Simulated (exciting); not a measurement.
# PIr2 (Fm-3m) in exciting: single point with PBE

Aim: the single point of PIr2 with PBE.

Program: exciting sodium. These are calculated values, not measurements. Logs are shortened: lines on timing, memory, paths and dates and some standing lists are left out, and cuts for length are marked.

## 1. Starting point

The structure is cubic, space group Fm-3m (No. 225). Conventional cell: a = 5.535 Å, b = 5.535 Å, c = 5.535 Å, α = 90.00°, β = 90.00°, γ = 90.00°. Ir (site symmetry -43m) has 4 P at 2.40 Å as nearest neighbours. Around P (site symmetry m-3m) lie 8 Ir at 2.40 Å.

## 2. Single point, PBE

Contents of input.xml:

```xml
<input>
  <title>PIr2</title>
  <structure speciespath="./" tshift="false">
    <crystal scale="1">
      <basevect>0.000000000000 5.229817049902 5.229817049902</basevect>
      <basevect>5.229817049902 0.000000000000 5.229817049902</basevect>
      <basevect>5.229817049902 5.229817049902 0.000000000000</basevect>
    </crystal>
    <species speciesfile="Ir.xml" rmt="2.3">
      <atom coord="0.750000000000 0.750000000000 0.750000000000"/>
      <atom coord="0.250000000000 0.250000000000 0.250000000000"/>
    </species>
    <species speciesfile="P.xml" rmt="2">
      <atom coord="0.000000000000 0.000000000000 0.000000000000"/>
    </species>
  </structure>
  <groundstate do="fromscratch" ngridk="8 8 8" rgkmax="7.8" gmaxvr="14" lmaxapw="10" lmaxmat="10" lmaxvr="8" xctype="GGA_PBE" stype="Gaussian" swidth="0.00040424" nempty="20" ValenceRelativity="iora*" epsengy="1e-05" epspot="1e-05" maxscl="60" tforce="true" outputlevel="normal"/>
</input>
```

Potentials or basis: all-electron LAPW+lo, shipped species files, valence relativity iora*.

The run is started by

```sh
> OMP_NUM_THREADS=1 exciting_smp
```

INFO.OUT:

```text
================================================================================
EXCITING SODIUM started
[... 10 lines left out ...]

 Lattice vectors (cartesian) :
      0.0000000000      5.2298170499      5.2298170499
      5.2298170499      0.0000000000      5.2298170499
      5.2298170499      5.2298170499      0.0000000000

 Reciprocal lattice vectors (cartesian) :
     -0.6007079452      0.6007079452      0.6007079452
      0.6007079452     -0.6007079452      0.6007079452
      0.6007079452      0.6007079452     -0.6007079452

 Unit cell volume                           :     286.0813097559
 Brillouin zone volume                      :       0.8670619330

 Species :    1 (Ir)
     parameters loaded from                 :    Ir.xml
     name                                   :    iridium
     nuclear charge                         :     -77.00000000
     electronic charge                      :      77.00000000
     atomic mass                            :  350390.15590000
     muffin-tin radius                      :       2.30000000
     # of radial points in muffin-tin       :     450

     atomic positions (lattice) :
       1 :   0.75000000  0.75000000  0.75000000
       2 :   0.25000000  0.25000000  0.25000000

 Species :    2 (P)
     parameters loaded from                 :    P.xml
     name                                   :    phosphorus
     nuclear charge                         :     -15.00000000
     electronic charge                      :      15.00000000
     atomic mass                            :   56461.71408000
     muffin-tin radius                      :       2.00000000
     # of radial points in muffin-tin       :     300

     atomic positions (lattice) :
       1 :   0.00000000  0.00000000  0.00000000

 Total number of atoms per unit cell        :       3

 Spin treatment                             :    spin-unpolarised

 Number of Bravais lattice symmetries       :      48
 Number of crystal symmetries               :      48

 k-point grid                               :       8    8    8
 Total number of k-points                   :      29
 k-point set is reduced with crystal symmetries

 R^MT_min * |G+k|_max (rgkmax)              :       7.80000000
 Species with R^MT_min                      :       2 (P)
 Maximum |G+k| for APW functions            :       3.90000000
 Maximum |G| for potential and density      :      14.00000000

 G-vector grid sizes                        :      36    36    36
 Total number of G-vectors                  :   13323

 Maximum angular momentum used for
     APW functions                          :      10
     computing H and O matrix elements      :      10
     potential and density                  :       8
     inner part of muffin-tin               :       2

 Total nuclear charge                       :    -169.00000000
 Total electronic charge                    :     169.00000000
 Total core charge                          :     106.00000000
 Total valence charge                       :      63.00000000

 Number of empty states                     :      20
 Total number of valence states             :      52

 Maximum Hamiltonian size                   :     358
 Maximum number of plane-waves              :     302
 Total number of local-orbitals             :      56

 Exchange-correlation type                  :      20
     Perdew-Burke-Ernzerhof, Phys. Rev. Lett. 77, 3865 (1996)
     Generalised gradient approximation (GGA)

 Smearing scheme                            :    Gaussian
 Smearing width                             :       0.00040424

 Using multisecant Broyden potential mixing
[... 16 lines left out ...]
+ SCF iteration number :    1                                                  +
++++++++++++++++++++++++++++++++++++++++++++++++++++++++++++++++++++++++++++++++
 Total energy                               :    -36044.09175249
 _______________________________________________________________
 Fermi energy                               :         0.51372250
 Kinetic energy                             :     41061.99283897
 Coulomb energy                             :    -76384.47901471
 Exchange energy                            :      -711.49997773
 Correlation energy                         :       -10.10559902

 DOS at Fermi energy (states/Ha/cell)       :        20.48639539

 Electron charges :
     core                                   :       106.00000000
     core leakage                           :         0.00733442
     valence                                :        63.00000000
     interstitial                           :         6.43255045
     charge in muffin-tin spheres :
                  atom     1    Ir          :        74.80612741
                  atom     2    Ir          :        74.80612741
                  atom     3     P          :        12.95519472
     total charge in muffin-tins            :       162.56744955
     total charge                           :       169.00000000

++++++++++++++++++++++++++++++++++++++++++++++++++++++++++++++++++++++++++++++++
+ SCF iteration number :    2                                                  +
++++++++++++++++++++++++++++++++++++++++++++++++++++++++++++++++++++++++++++++++
 Total energy                               :    -36053.49722195
 _______________________________________________________________
 Fermi energy                               :         0.50569153
 Kinetic energy                             :     41055.96913150
 Coulomb energy                             :    -76387.71169505
 Exchange energy                            :      -711.64801706
 Correlation energy                         :       -10.10664134
[... 451 lines left out ...]
 DOS at Fermi energy (states/Ha/cell)       :        20.48667844

 Electron charges :
     core                                   :       106.00000000
     core leakage                           :         0.00712634
     valence                                :        63.00000000
     interstitial                           :         6.39280902
     charge in muffin-tin spheres :
                  atom     1    Ir          :        74.85153267
                  atom     2    Ir          :        74.85153267
                  atom     3     P          :        12.90412563
     total charge in muffin-tins            :       162.60719098
     total charge                           :       169.00000000

 RMS change in effective potential (target) :  0.117647E-08  ( 0.100000E-04)
 Absolute change in total energy   (target) :  0.111480E-05  ( 0.100000E-04)
 Charge distance                   (target) :  0.306087E-09  ( 0.100000E-04)
 Abs. change in max-nonIBS-force   (target) :   0.00000      ( 0.500000E-04)

++++++++++++++++++++++++++++++++++++++++++++++++++++++++++++++++++++++++++++++++
| Convergency criteria checked for the last 2 iterations                       +
| Convergence targets achieved. Performing final SCF iteration                 +
++++++++++++++++++++++++++++++++++++++++++++++++++++++++++++++++++++++++++++++++
 Total energy                               :    -36058.41104713
 _______________________________________________________________
 Fermi energy                               :         0.49458421
 Kinetic energy                             :     41051.73713943
 Coulomb energy                             :    -76388.34170206
 Exchange energy                            :      -711.69921643
 Correlation energy                         :       -10.10726808

 DOS at Fermi energy (states/Ha/cell)       :        20.48669719

 Electron charges :
     core                                   :       106.00000000
     core leakage                           :         0.00712634
     valence                                :        63.00000000
     interstitial                           :         6.39280901
     charge in muffin-tin spheres :
                  atom     1    Ir          :        74.85153268
                  atom     2    Ir          :        74.85153268
                  atom     3     P          :        12.90412563
     total charge in muffin-tins            :       162.60719099
     total charge                           :       169.00000000

++++++++++++++++++++++++++++++++++++++++++++++++++++++++++++++++++++++++++++++++
+ Self-consistent loop stopped                                                 +
++++++++++++++++++++++++++++++++++++++++++++++++++++++++++++++++++++++++++++++++
 STATE.OUT is written

--------------------------------------------------------------------------------
- Writing atomic positions and forces                                          -
--------------------------------------------------------------------------------

 Atomic positions (lattice) :
 atom     1  Ir  :     0.75000000    0.75000000    0.75000000
 atom     2  Ir  :     0.25000000    0.25000000    0.25000000
 atom     3   P  :     0.00000000    0.00000000    0.00000000

 Total atomic forces including IBS (cartesian) :
 atom     1  Ir  :    -0.00000000    0.00000000   -0.00000000
 atom     2  Ir  :     0.00000000   -0.00000000    0.00000000
 atom     3   P  :     0.00000000    0.00000000   -0.00000000

 Atomic force components including IBS (cartesian) :
 atom     1  Ir  :     0.00000000    0.00000000   -0.00000000   HF force
                 :    -0.00000000   -0.00000000   -0.00000000   core correction
                 :     0.00000000    0.00000000    0.00000000   IBS correction
 atom     2  Ir  :    -0.00000000   -0.00000000    0.00000000   HF force
                 :     0.00000000    0.00000000   -0.00000000   core correction
                 :    -0.00000000   -0.00000000   -0.00000000   IBS correction
 atom     3   P  :     0.00000000   -0.00000000    0.00000000   HF force
                 :     0.00000000   -0.00000000    0.00000000   core correction
                 :    -0.00000000    0.00000000   -0.00000000   IBS correction

********************************************************************************
* Groundstate module stopped                                                   *
********************************************************************************

--------------------------------------------------------------------------------
- CAUTION! Warnings have been written in file WARNING.OUT !                    -
--------------------------------------------------------------------------------
================================================================================
| EXCITING SODIUM stopped                                                      =
================================================================================
```

Run time: 2.3 min. Hardware: 1 thread of Arm Neoverse V1, shared host; peak memory 0.16 GiB.

What came out:

```yaml
Free_energy: -981199.3505 eV
Band_gap_on_the_k_mesh: none (metal or under the smearing width)
All_electrons_inside_the_program's_atomic_spheres: Ir 74.85; P 12.90 (radii Ir 2.3, P 2.0 bohr)
```

The run has no spin-orbit coupling, so splittings on Ir are missing.
